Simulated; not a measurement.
# NbP (I4_1md): settings compared, part 2 of 3

The steps go on from the part before.

### Step 3. Relaxation of cell and atoms, PBEsol, target pressure 30 GPa, at which the enthalpy is minimised

File input.yaml:

```yaml
crystal:
  lattice:
    - [-1.6749232544, 1.6749232544, 5.7401081759]
    - [1.6749232544, -1.6749232544, 5.7401081759]
    - [1.6749232544, 1.6749232544, -5.7401081759]
  atoms:
    - { symbol: Nb, position: [0.2498808, 0.7498808, 0.5] }
    - { symbol: Nb, position: [0.4998808, 0.4998808, 0.0] }
    - { symbol: P, position: [0.83274777, 0.33274777, 0.5] }
    - { symbol: P, position: [0.08274777, 0.08274777, 0.0] }
hamiltonian:
  xc: pbesol
  pseudopotentials: { kind: paw }
kpoints:
  mp_grid: { grid: [11, 11, 11] }
scf:
  occupations: { method: fermi_dirac, width: 0.05 }
output:
  forces: true
  stress: true
  eigenvalues: true
relax:
  f_tol: 0.01
  max_steps: 40
  cell: { stress_tol: 0.05, p_target: 30.0 }
```

Potentials or basis: built-in PAW.

Launch:

```
$ dft run input.yaml --threads 2 --pin off --max-ram 5632MiB --backend cpu --events-out ev --progress --plain --runs-dir out
```

The program printed:

```text
Warning: RAYON_NUM_THREADS=2 ignored (pool sized by the plan → 2); use --threads N
basis.fft_grid_basis auto: the FFT boxes are laid along the combinations [[1, 0, 1], [0, 1, 1], [0, 0, 1]] of the cell's own vectors, 3.350, 3.350 and 6.210 Å long. The dense box has 24×24×45 points. Along the cell's own vectors, as sized, it would have 45×45×45, 3.52 times as many. Of the 8 symmetry operations that the crystal satisfies within crystal.symmetry.tolerance (time reversal apart; of a slab, those that keep its plane) the dense box along the cell's own vectors carries 8, and the one as laid loses 6 of those. basis.fft_grid_basis: typed keeps the cell's own vectors: state it where this run's energies or levels are differenced outside the engine with another run's, or held beside a run that keeps those vectors.
Engine: dft, aarch64-unknown-linux-gnu
Pseudopotentials: kind: paw
Pseudopotential: Nb, paw, valence charge 13, recommended cutoff 420 eV (normal), Nb.paw
Pseudopotential: P, paw, valence charge 5, recommended cutoff 420 eV (normal), P.paw
Functional definition: PBEsol
  exchange = pbesol_x
  correlation = pbesol_c
Crystal: 4 atoms, lattice volume = 64.412 Å³
Basis set: ecut = 420 eV, 1231 PW (Γ), FFT grids on a1+a3, a2+a3, a3, exchange–correlation on 48×48×90 points (8 copies of the dense FFT grid, shifted against one another)
Bands: 22, of which v1, the nominal top of the filled ones, is band 18 counted from 1 (17 counted from 0)
Symmetry: 8 space group operations
Space group: I41md (ITA 109), of the structure as read, at distance tolerance 4.0e-5 Å
k-points: 126 of 1331 (time reversal used)
Non-local potential: Nb, projectors of the file, l = 0: 3, l = 1: 2, l = 2: 2, l = 3: 1
Non-local potential: P, projectors of the file, l = 0: 2, l = 1: 2, l = 2: 2
PAW form: soft (Blöchl's): semilocal exchange-correlation on the pseudo side does not see the compensation charge
PAW frozen core: Nb, regenerated for the run's functional, and the local potential with it (the file was generated under x = pbe(κ = 0.804, μ = 0.2195149727645171), c = pbe(β = 0.06672455060314922))
PAW frozen core: P, regenerated for the run's functional, and the local potential with it (the file was generated under x = pbe(κ = 0.804, μ = 0.2195149727645171), c = pbe(β = 0.06672455060314922))
PAW one-centre angular grid: Nb, 590 points (default); XC on 64 Gauss nodes
PAW one-centre angular grid: P, 110 points (default); XC on 64 Gauss nodes
Initial density: superposition of atomic densities (neutral atoms: chi_scale 0, normalization atom), corrected by the library's trained network
Initial wavefunctions: pseudopotential atomic-orbital guess
Functional: x = pbesol(κ = 0.804, μ = 0.12345679012345678), c = pbesol(β = 0.046)
SCF iter   1: F=—  HF=-10475.367995 eV  |F-HF|=—  |Δ(HF+E_count)|=         —  Δρ=8.32e-3  dr2=2.76e-2  ethr=1.77e-3  ⟨swp⟩=6.0  Hψ=14014  notcnv=0
preconditioner: auto → Kerker (q_TF=auto, 2.476 Å⁻¹)  [metal: Δε(μ)=0.027 eV  Ē_g=6.504 eV  σ=0.050 eV  W_gap=0.13  n_scr=12 (ndim 8)  ℏωp=20.7 eV  f_vac=0.000  D(μ)=0.64/eV (n_scr^D=2)]
SCF iter   2: F=—  HF=-10475.364591 eV  |F-HF|=—  |Δ(HF+E_count)|=   3.40e-3  Δρ=4.67e-3  dr2=8.44e-3  ethr=7.67e-5  ⟨swp⟩=1.5  Hψ=3859  notcnv=0
SCF iter   3: F=—  HF=-10475.363520 eV  |F-HF|=—  |Δ(HF+E_count)|=   1.07e-3  Δρ=6.58e-4  dr2=2.99e-4  ethr=2.34e-5  ⟨swp⟩=2.8  Hψ=4465  notcnv=0
SCF iter   4: F=—  HF=-10475.363456 eV  |F-HF|=—  |Δ(HF+E_count)|=   6.46e-5  Δρ=1.20e-4  dr2=8.46e-6  ethr=8.31e-7  ⟨swp⟩=2.3  Hψ=3748  notcnv=0
SCF iter   5: F=—  HF=-10475.363452 eV  |F-HF|=—  |Δ(HF+E_count)|=   4.07e-6  Δρ=2.01e-5  dr2=2.61e-7  ethr=2.35e-8  ⟨swp⟩=2.4  Hψ=4220  notcnv=0
SCF iter   6: F=-10475.363452 eV  HF=-10475.363452 eV  |F-HF|=9.57e-10  |Δ(HF+E_count)|=   2.37e-8  Δρ=4.24e-6  dr2=9.47e-9  ethr=2.78e-10  ⟨swp⟩=5.1  Hψ=11499  notcnv=0
SCF 1 converged in 6 iterations: F = -10475.363452 eV  dr2 = 9.47e-9
relax step   1: F+E_penalty+E_count = -10475.36345157 eV  Δ(F+E_penalty+E_count) = +0.000e0 eV  max|allowed force component| = 1.733e-2 eV/Å  Δτ_max = 0.0000 Å  P = -6.382 GPa  Ω = 64.412 Å³  (6 SCF iters, dr2 threshold 1.00e-7 eV, accepted)
Crystal: 4 atoms, lattice volume = 56.128 Å³
Basis set: ecut = 420 eV, 1103 PW (Γ), FFT grids on a1+a3, a2+a3, a3, exchange–correlation on 48×48×90 points (8 copies of the dense FFT grid, shifted against one another)
Initial density: handed on by an earlier stage of this run
[... 48 lines left out ...]
SCF iter   3: F=—  HF=-10474.822069 eV  |F-HF|=—  |Δ(HF+E_count)|=   5.94e-7  Δρ=3.23e-6  dr2=1.76e-9  ethr=1.51e-9  ⟨swp⟩=3.0  Hψ=5033  notcnv=0
SCF iter   4: F=—  HF=-10474.822069 eV  |F-HF|=—  |Δ(HF+E_count)|=  6.64e-10  Δρ=5.68e-7  dr2=8.18e-11  ethr=4.89e-12  ⟨swp⟩=2.0  Hψ=3938  notcnv=0
SCF iter   5: F=-10474.822069 eV  HF=-10474.822069 eV  |F-HF|=1.82e-12  |Δ(HF+E_count)|=  2.00e-11  Δρ=9.16e-8  dr2=4.05e-12  ethr=1.00e-12  ⟨swp⟩=4.1  Hψ=9247  notcnv=0
SCF 6 converged in 5 iterations: F = -10474.822069 eV  dr2 = 4.05e-12
relax step   6: F+E_penalty+E_count = -10474.82206854 eV  Δ(F+E_penalty+E_count) = +1.225e-3 eV  max|allowed force component| = 6.996e-4 eV/Å  Δτ_max = 0.0000 Å  P = +29.998 GPa  Ω = 55.327 Å³  stress off target by 1.23e-2 GPa  SCF on the basis re-selected at this cell (its energy is not comparable with the rows above)  (5 SCF iters)
basis re-selected at this cell: Δ(F+E_penalty+E_count) = +1.225e-3 eV, ΔP = -0.007 GPa vs the last step (what re-selecting the basis moved, of the pressure what is left beyond the Pulay correction that the steps carried, after the strain that the cell walked since its last selection, with what the two solves' SCF thresholds leave and, on support functions, any second-order correction that the steps lacked; it is no measure of the basis error at this ecutwfc). The dense FFT grid was sized anew with the basis: this SCF ran on 24×24×40 points, the steps before it on 24×24×45, so part of this shift can come from that change (see relax.cell in the input reference). This SCF's stress stands 1.23e-2 GPa from its target on what of the cell is left free (relax.cell.stress_tol is 5.00e-2 GPa) and its largest allowed force component is 7.00e-4 eV/Å (relax.f_tol is 1.00e-2 eV/Å): within both
SCF converged after 5 iterations
Free energy (F): -10474.822069 eV
Harris-Foulkes:  -10474.822069 eV  (|F-HF|=1.82e-12)
Internal energy: -10474.817206 eV  (E = F + TS)
E sigma→0 (E₀):  -10474.819637 eV
Entropy (-TS):   -0.004863 eV (-1.216 meV/atom)
Fermi energy:    17.590031 eV
--- Per-component energies (eV) ---
  E_band       = -48.274907
  E_kinetic    = 956.148556
  E_local      = -1544.095159  (includes V_loc(G=0)·N_el)
  E_nonlocal   = 311.202676
  E_hartree    = 511.752573
  E_xc         = -482.357988
  E_vxc        = -561.323386  (∫ρ·V_xc dr)
  E_paw        = -7144.714100  (= ΣΔE_a)
  E_vpaw       = -233.712727  (= ΣTr[D̂ρ^β])
  E_aug_tail   = 0.000016  (compensation charges beyond the density's cutoff)
  E_ewald      = -3083.223390
  E_core_change = 0.469610  (= ΣΔE_core)
  E_smearing   = -0.004863  (= −TS)
  E_closure    = 0.000000  (closes the sum)
  Σ components = -10474.822069   (vs F -10474.822069, Δ=0.00e0)
--- Forces (eV/Å), atoms counted from 1 ---
  atom   1  Nb     0.00000000     0.00000000     0.00069965
  atom   2  Nb    -0.00000000    -0.00000000     0.00069965
  atom   3  P      0.00000000    -0.00000000    -0.00069952
  atom   4  P     -0.00000000    -0.00000000    -0.00069952
  max |Σ_I F_I| component: 2.67e-7 eV/Å
--- Stress (GPa, compression-positive) ---
       30.003781       0.000000      -0.000000
        0.000000      30.003781      -0.000000
       -0.000000      -0.000000      29.987675
  P = ⅓ Tr σ = 29.9984 GPa (299.984 kbar)
--- Band table (eV; the first three rows and the last of 126) ---
  k-point 0: bands = ["-36.7907", "-36.7026", "-13.3733", "-12.9633", "-12.9633", "-12.7653", "-12.7653", "-12.6344", "4.0811", "7.1669", "10.8045", "14.0623", "15.0510", "15.1117", "15.1117", "15.7180", "16.1564", "16.1564", "18.3405", "19.4566", "20.9096", "21.2540"]
  k-point 1: bands = ["-36.7839", "-36.6995", "-13.3529", "-13.0032", "-12.9910", "-12.8032", "-12.7925", "-12.6319", "4.3556", "7.2588", "10.8827", "13.7400", "14.8106", "14.9811", "14.9923", "15.6707", "16.1500", "16.3344", "18.0164", "18.8372", "20.7741", "20.8485"]
  k-point 2: bands = ["-36.7652", "-36.6917", "-13.3043", "-13.1034", "-13.0561", "-12.8929", "-12.8609", "-12.6378", "5.0859", "7.3932", "11.2836", "12.9393", "13.6314", "14.4038", "14.6964", "15.9040", "16.5296", "16.7316", "17.8474", "18.1021", "20.1900", "21.2434"]
  k-point 125: bands = ["-36.7452", "-36.7435", "-13.0676", "-13.0124", "-12.9829", "-12.9691", "-12.7680", "-12.7375", "5.4116", "5.4480", "13.1074", "13.3914", "13.9149", "14.2486", "14.5226", "15.0309", "16.5757", "17.2430", "18.4420", "19.5581", "20.1877", "20.5823"]
--- Relaxed structure (5 steps of the walk, 5 accepted, 1 SCFs on fresh bases) ---
  F+E_penalty+E_count = -10474.82206854 eV   max|allowed force component| = 6.996e-4 eV/Å   (the final SCF, on the basis selected at the relaxed cell)
  cell:  # Å, volume = 55.3272 Å³
    - [-1.6096884511234768, 1.6096884511234768, 5.338203663351688]
    - [1.6096884511234768, -1.6096884511234768, 5.338203663351688]
    - [1.6096884511234768, 1.6096884511234768, -5.338203663351688]
  atoms:
    - { symbol: Nb, position: [0.2512371349500847, 0.7512371349500846, 0.49999999999999994] }
    - { symbol: Nb, position: [0.5012371349500846, 0.5012371349500846, 3.6842500778265826e-33] }
    - { symbol: P, position: [0.8313914350499152, 0.3313914350499153, 0.5] }
    - { symbol: P, position: [0.08139143504991528, 0.08139143504991528, -2.140452762529767e-33] }
```

Run time: 93 s. Hardware: 2 threads of Arm Neoverse N1, shared host; peak memory 0.48 GiB.

Results:

```
Free energy                                            : -10474.8221 eV
Relaxed volume                                         : 13.83 Å³/atom
Relaxed cell                                           : a = 5.803 Å, b = 5.803 Å, c = 5.803 Å, α = 147.79°, β = 147.79°, γ = 46.19°
Space group after relaxing (to 0.05 Å)                 : I4_1md (No. 109)
Energy change on relaxing (the enthalpy is what falls) : +135.3 meV/atom
Ionic steps                                            : 6
Pressure after relaxing                                : 30.0 GPa
Band gap on the k mesh                                 : none (metal or under the smearing width)
```

The path:
```tsv
step	energy change (eV)	largest force (eV/Å)	volume (Å³)
1	0.0000	0.0173	64.41
2	0.4148	0.0639	56.13
3	0.5901	0.0471	55.09
4	0.5390	0.0095	55.33
5	0.5402	0.0006	55.33
6	0.5414	0.0007	55.33
```

Final structure:
```yaml
crystal:
  lattice:
    - [-1.60969, 1.60969, 5.33820]
    - [1.60969, -1.60969, 5.33820]
    - [1.60969, 1.60969, -5.33820]
  atoms:
    - { symbol: Nb, position: [0.25124, 0.75124, 0.50000] }
    - { symbol: Nb, position: [0.50124, 0.50124, 0.00000] }
    - { symbol: P, position: [0.83139, 0.33139, 0.50000] }
    - { symbol: P, position: [0.08139, 0.08139, 0.00000] }
```

Caveat: the plane-wave basis is chosen anew once the cell has moved, so the energies of steps on either side of that aren't comparable; the PAW data sets come from PBE, with cores solved anew for the run's functional, which leaves a small shift of forces and pressure.

### Step 4. Relaxation of cell and atoms, PBE

input.yaml, as its differences from that of step 3:

```diff
@@ -11,3 +11,3 @@
 hamiltonian:
-  xc: pbesol
+  xc: pbe
   pseudopotentials: { kind: paw }
@@ -24,2 +24,2 @@
   max_steps: 40
-  cell: { stress_tol: 0.05, p_target: 30.0 }
+  cell: { stress_tol: 0.05 }
```

Launch:

```
$ dft run input.yaml --threads 2 --pin off --max-ram 5632MiB --backend cpu --events-out ev --progress --plain --runs-dir out
```

Run time: 66 s. Hardware: 2 threads of Arm Neoverse N1, shared host; peak memory 0.49 GiB.

It converged, with:

```
Free energy                            : -10620.0694 eV
Relaxed volume                         : 16.01 Å³/atom
Relaxed cell                           : a = 6.185 Å, b = 6.185 Å, c = 6.185 Å, α = 148.60°, β = 148.60°, γ = 44.99°
Space group after relaxing (to 0.05 Å) : I4_1md (No. 109)
Energy gained by relaxing              : 0.4 meV/atom
Ionic steps                            : 4
Pressure after relaxing                : 0.0 GPa
Band gap on the k mesh                 : none (metal or under the smearing width)
```

Step by step:
```
step  energy change (eV)  largest force (eV/Å)  volume (Å³)
   1              0.0000                0.0162        64.41
   2             -0.0006                0.0150        63.74
   3             -0.0016                0.0001        64.02
   4             -0.0016                0.0001        64.02
```

Final structure:
```xyz
4
Lattice="-1.6735 1.6735 5.7147 1.6735 -1.6735 5.7147 1.6735 1.6735 -5.7147" Properties=species:S:1:pos:R:3 pbc="T T T"
Nb    1.6735    0.0000    2.8578
Nb    0.0000    0.0000    5.7152
P     0.0000    1.6735    3.8014
P     0.0000    0.0000    0.9440
```

Levels at points of the mesh, in eV from the Fermi level:
| k point | band 14 | band 15 | band 16 | band 17 | band 18 | band 19 | band 20 | band 21 | band 22 |
| --- | --- | --- | --- | --- | --- | --- | --- | --- | --- |
| (0.00, 0.00, 0.00) | -2.25 | -2.14 | -1.70 | -1.36 | -1.36 | 0.82 | 1.60 | 2.68 | 3.14 |

Caveat: the plane-wave basis is chosen anew once the cell has moved, so the energies of steps on either side of that aren't comparable.

[end of part 2 of 3]
